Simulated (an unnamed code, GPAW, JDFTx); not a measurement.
## SbAs: programs and potentials compared

```
Sb As
1.0
     2.03271    1.17359    3.71659
    -2.03271    1.17359    3.71659
     0.00000   -2.34718    3.71659
Sb As
1 1
Direct
  0.77090 0.77090 0.77090
  0.22910 0.22910 0.22910
```

The cell is a database's computed one, not the measured one.

Alike in all runs: task single point; functional LDA; k mesh 8 × 8 × 8; occupations gaussian, width 0.01 eV; no spin polarisation; no spin-orbit coupling. LDA stands for any of its common fits. Pressure is positive in compression and, in plane waves, holds the error of the finite cutoff.

| program and potentials | plane-wave cutoff (eV) | notes | pressure (GPa) |
| --- | --- | --- | --- |
| unnamed code, all-electron LAPW, scalar-relativistic | - | - | -3.02 |
| GPAW, the program's PAW data sets (release 1.2.1) made for this functional | 600 | 10 valence electrons an atom on average | -3.22 |
| JDFTx, PseudoDojo-SR-LDA-0.4.1-standard with smoothed tails | 1143 | 15 valence electrons an atom on average | ? |

Q: Estimate from the other rows what the run with JDFTx, PseudoDojo-SR-LDA-0.4.1-standard with smoothed tails gave.

A: Pressure -3.00 GPa. The other rows, which needn't bracket it: pressure -3.22 to -3.02.

Wall-clock times with 2 atoms in the input: LDA single point in the unnamed code, 26 s on one thread of Arm Neoverse V2. Each time covers all that its run computed. The hosts were shared with other jobs. The unnamed code was a development build.
